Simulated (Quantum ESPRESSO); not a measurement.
## YSb under changes of volume

One of the cells (29.647 Å³/atom); the others are scaled copies at fixed shape and fractional positions:

```
Sb Y
1.0
     0.00000    3.09500    3.09500
     3.09500    0.00000    3.09500
     3.09500    3.09500    0.00000
Sb Y
1 1
Cartesian
  0.0000 0.0000 0.0000
  3.0950 3.0950 3.0950
```

* Program: Quantum ESPRESSO 7.5
* Functional: LDA
* Potentials or basis: GBRV 1.5 LDA
* Cutoff: 612 eV
* Density cutoff: 4898 eV
* k mesh: 8 × 8 × 8
* Occupations: fermi-dirac, width 0.05 eV
* Spin: no spin polarisation

```tsv
volume (Å³/atom)	energy over the lowest point (meV/atom)	pressure (GPa)
27.868	0.00	-0.2
28.461	?	?
29.054	10.60	-2.9
29.647	22.89	-4.0
30.240	39.20	-5.1
30.833	59.02	-6.0
31.426	82.13	-6.8
```

Question: What does the run at 28.461 Å³/atom give?

Answer: Energy over the lowest point 2.83 meV/atom; pressure -1.6 GPa.

Worked out: A Birch-Murnaghan fit of order 3 (a polynomial in V^(-2/3)) to the other rows has its minimum at 27.86 Å³/atom, just outside them, with B0 = V·E''(V) = 71 GPa and B' = 4.3. It gives 2.80 meV/atom at 28.461 Å³/atom, against the run's 2.83, and -dE/dV = -1.5 GPa, against -1.6.

Energies are extrapolated to zero smearing.

Time and hardware: 7 timed runs behind this (LDA single point; inputs of 2 atoms) needed 7.3 to 8.6 s of wall time each (median 7.4 s), on 2 MPI ranks of AMD EPYC 9R45 (Zen 5). Launch command: `OMP_NUM_THREADS=1 mpirun -n 2 pw.x -nk 2 -in pw.in > pw.out`. The hosts were shared with other jobs, which can slow a run.
